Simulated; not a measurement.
Level of theory: DFT PBE, scalar-relativistic, plane waves, PAW. Settings: cutoff 420 eV, Γ-centred meshes spaced at most about 0.3 Å⁻¹, and about 0.25 Å⁻¹ or finer for metals (2π included), Gaussian smearing. No spin polarisation.

Each guess is relaxed in cell and atoms at zero pressure, on a coarse mesh first where it starts far from rest and then on a converged one. The steps can't lower the symmetry of the start, but it can rise. Energies are static (0 K, no zero-point motion).

Two unrelaxed guesses for SnTe:

A.

```cif
data_structure
_symmetry_space_group_name_H-M 'P4/mmm'
_symmetry_Int_Tables_number 123
_cell_length_a 3.5948
_cell_length_b 3.5948
_cell_length_c 5.0523
_cell_angle_alpha 90.000
_cell_angle_beta 90.000
_cell_angle_gamma 90.000
_cell_volume 65.29
loop_
_atom_site_label
_atom_site_type_symbol
_atom_site_symmetry_multiplicity
_atom_site_Wyckoff_symbol
_atom_site_fract_x
_atom_site_fract_y
_atom_site_fract_z
_atom_site_occupancy
Sn1 Sn 1 d 0.50000 0.50000 0.50000 1
Te1 Te 1 a 0.00000 0.00000 0.00000 1
```

B.

```cif
data_structure
_symmetry_space_group_name_H-M 'P-6m2'
_symmetry_Int_Tables_number 187
_cell_length_a 3.9156
_cell_length_b 3.9156
_cell_length_c 3.8190
_cell_angle_alpha 90.000
_cell_angle_beta 90.000
_cell_angle_gamma 120.000
_cell_volume 50.71
loop_
_atom_site_label
_atom_site_type_symbol
_atom_site_symmetry_multiplicity
_atom_site_Wyckoff_symbol
_atom_site_fract_x
_atom_site_fract_y
_atom_site_fract_z
_atom_site_occupancy
Sn1 Sn 1 f 0.66667 0.33333 0.50000 1
Te1 Te 1 a 0.00000 0.00000 0.00000 1
```

Question: Which guess leads to the lower structure, and by how much?

Answer: B ends lower, by 111 meV/atom. A: P4/mmm at 32.6 Å³/atom → Pm-3m (caesium chloride type) at 29.4 Å³/atom; B: P-6m2 at 25.4 Å³/atom → P-6m2 (tungsten carbide type) at 32.9 Å³/atom. Counting Te atoms around Sn (those within 1.25 times the shortest such distance or 1.15 times the sum of covalent radii; the shortest distance is added where it is long for a bond), the end of A has Sn 8 from 3.4 Å and the end of B has Sn 6. End of A. Conventional cell: a = 3.887 Å. Sn has 8 Te at 3.37 Å and 6 Sn at 3.89 Å; Te is surrounded by 8 Sn at 3.37 Å and 6 Te at 3.89 Å. End of B. Conventional cell: a = 4.275 Å, c = 4.163 Å. Around Sn lie 6 Te at 3.23 Å; around Te lie 6 Sn at 3.23 Å.

Ends held by symmetry can be saddle points. Neither end is the lowest form computed: that has the rock salt type, space group Fm-3m (No. 225), is reached from a cell as deposited in COD and lies 130 meV/atom below the better end. Spin–orbit coupling, which can matter for Te, is left out. Some structure types and database cells were kept out of the candidates from the start, so a known form may be missing.
